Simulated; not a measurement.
SrIn2Te4 from LDA upwards

The starting cell is an entry of the Crystallography Open Database (1982):

```yaml
crystal:
  lattice:
    - [3.37000, -5.81050, 0.00000]
    - [3.37000, 5.81050, 0.00000]
    - [0.00000, 0.00000, 11.63400]
  atoms:
    - { symbol: Sr, position: [0.50000, 0.50000, 0.25000] }
    - { symbol: Sr, position: [0.50000, 0.50000, 0.75000] }
    - { symbol: In, position: [0.76330, 0.23190, 0.00000] }
    - { symbol: In, position: [0.23670, 0.76810, 0.00000] }
    - { symbol: In, position: [0.23190, 0.76330, 0.50000] }
    - { symbol: In, position: [0.76810, 0.23670, 0.50000] }
    - { symbol: Te, position: [0.79450, 0.65770, 0.00000] }
    - { symbol: Te, position: [0.20550, 0.34230, 0.00000] }
    - { symbol: Te, position: [0.65770, 0.79450, 0.50000] }
    - { symbol: Te, position: [0.34230, 0.20550, 0.50000] }
    - { symbol: Te, position: [0.00000, 0.50000, 0.31640] }
    - { symbol: Te, position: [0.50000, 0.00000, 0.18360] }
    - { symbol: Te, position: [0.00000, 0.50000, 0.68360] }
    - { symbol: Te, position: [0.50000, 0.00000, 0.81640] }
```

Atoms and cell were relaxed at zero pressure with plane-wave PAW DFT (one set of PAW datasets, made under PBE, for all functionals; 420 eV; 4×4×2 Γ-centred mesh, fermi-dirac occupations of width 0.020 eV; no spin polarisation, no spin-orbit coupling, no dispersion correction), keeping the symmetry (Cccm, No. 66).

Problem. Which functional gives the smallest cell, and how wide is the spread?

Solution. The relaxed conventional cells:

```
functional  a (Å)   b (Å)   c (Å)  volume (Å³/atom)  formation energy (eV/atom)
       LDA  7.035  11.458  11.585             33.35                      -0.712
    PBEsol  7.107  11.616  11.743             34.62                      -0.707
       PBE  7.254  11.924  12.040             37.19                      -0.735
 the entry  6.740  11.621  11.634             32.54                           –
```

LDA gives the smallest volume and PBE the largest, 11.5 % more, the usual order, since LDA overbinds and PBE's gradient terms loosen the lattice. Against the entry's volume: LDA +2.5 %, PBEsol +6.4 %, PBE +14.3 %. No verdict is drawn from this: the entry lies outside the span from LDA to PBE, so the entry may be off as well as the functionals. The formation energies span 0.03 eV an atom, lowest under PBE.

Caveats: each relaxation keeps the start's symmetry, so a distorted cell may lie lower; computed cells are at 0 K with fixed nuclei, while the entry holds thermal expansion, often some tenths of a per cent in volume and more in soft crystals; no spin-orbit coupling, which moves formation energies of heavy elements; the relaxed cell lies far from the entry, by an error of the functional or of the entry; formation energies are at zero smearing against the elements' usual phases under the same functional, gases as free molecules, uncorrected.

Run times: 4 timed runs behind this (inputs of 14 atoms) took 50 to 83 s of wall time each, on 4 threads of Intel Xeon 6975P-C (Granite Rapids). Launch command: `dft run input.yaml --threads 4 --pin off --max-ram 10240MiB --backend cpu --events-out ev --progress --plain --runs-dir out`. The hosts were shared, and the program was a development build.
